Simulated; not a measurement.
## Candidates for a gate dielectric

Plane-wave DFT, PBEsol, scalar-relativistic PAW potentials, cutoff 420 eV, no spin-orbit coupling; no spin polarisation. Relaxed crystals; ε∞, Born charges and zone-centre modes by linear response, the static permittivity ε0 as ε∞ plus the sum over polar modes (harmonic, 0 K, means of the diagonal; stability checked at Γ only), gaps on the k mesh. A strong mode gives over 5 % of ε0 − ε∞.

```tsv
crystal	k mesh	gap (eV)	ε∞	largest Born charge (e)	lowest strong polar mode (cm⁻¹)
Li₂O (Fm-3m)	8×8×8	4.88	2.94	1.79	444
Al₂O₃ (R-3c)	6×6×6	6.03	3.28	2.97	383
Ta₂O₅ (C2/c)	6×6×4	3.18	5.66	7.21	194
Si₃N₄ (P6_3/m)	6×6×8	4.20	4.32	3.37	348
CaWO₄ (I4_1/a)	6×6×6	4.09	3.93	4.60	134
```

Q: Order these by static permittivity, and say what decides it.

A: Ta₂O₅ (C2/c) 32.5, CaWO₄ (I4_1/a) 11.5, Al₂O₃ (R-3c) 10.4, Si₃N₄ (P6_3/m) 8.3, Li₂O (Fm-3m) 7.5. The lattice part ε0 − ε∞ is a sum over polar modes of terms that go as (mode charge)²/(Mω² V), with M the moving mass and V the cell volume. Mω² is the mode's spring constant, so weak springs, large Born charges and dense packing raise it. It is largest in Ta₂O₅ (C2/c) (26.8), although CaWO₄ (I4_1/a) has the lowest strong polar mode: the modes near it give only 13 % of that crystal's lattice part, and charges and cell volume count as much as frequency.

Q: How thick may each film be at an equivalent oxide thickness of 1 nm, and which holds back direct tunnelling best?

A: A film of permittivity κ = ε0 and thickness t has the capacitance of SiO₂ (κ = 3.9) of thickness t × 3.9/κ, so t = κ/3.9 nm: Li₂O (Fm-3m) 1.9 nm, Al₂O₃ (R-3c) 2.7 nm, Ta₂O₅ (C2/c) 8.3 nm, Si₃N₄ (P6_3/m) 2.1 nm, CaWO₄ (I4_1/a) 2.9 nm. The tunnelling current falls as exp(−2t√(2m*Φ)/ħ), so at fixed capacitance the exponent goes as κ√(m*Φ). Band offsets and tunnelling masses weren't computed; with a barrier in proportion to the gap and equal masses the measure is κ√E_g: Ta₂O₅ (C2/c) 58, Al₂O₃ (R-3c) 26, CaWO₄ (I4_1/a) 23, Si₃N₄ (P6_3/m) 17, Li₂O (Fm-3m) 17. By it Ta₂O₅ (C2/c) leads, with the highest κ too. A real choice also needs offsets of over 1 eV to both bands of the channel, stability against it, and few traps; Kohn–Sham gaps are too small and ε∞ somewhat too large, and films are often amorphous or of another phase. Values over 25 (Ta₂O₅ (C2/c)) rest on soft modes, whose harmonic frequency hangs on volume and functional, and can be off by tens of per cent or more; films over some 5 nm leak through traps and over the barrier rather than by direct tunnelling, and let the drain field fringe into a short channel. Compounds of Li, Na, K, Rb or Cs are ruled out in practice, since their ions drift in the gate field and shift the threshold.

Cost: about 130 core-minutes for the runs cited, on Arm Neoverse V1, Intel Xeon Platinum 8488C (Sapphire Rapids), Intel Xeon Processor @ 2.50GHz (Skylake/Cascade Lake) and other processors (shared hosts).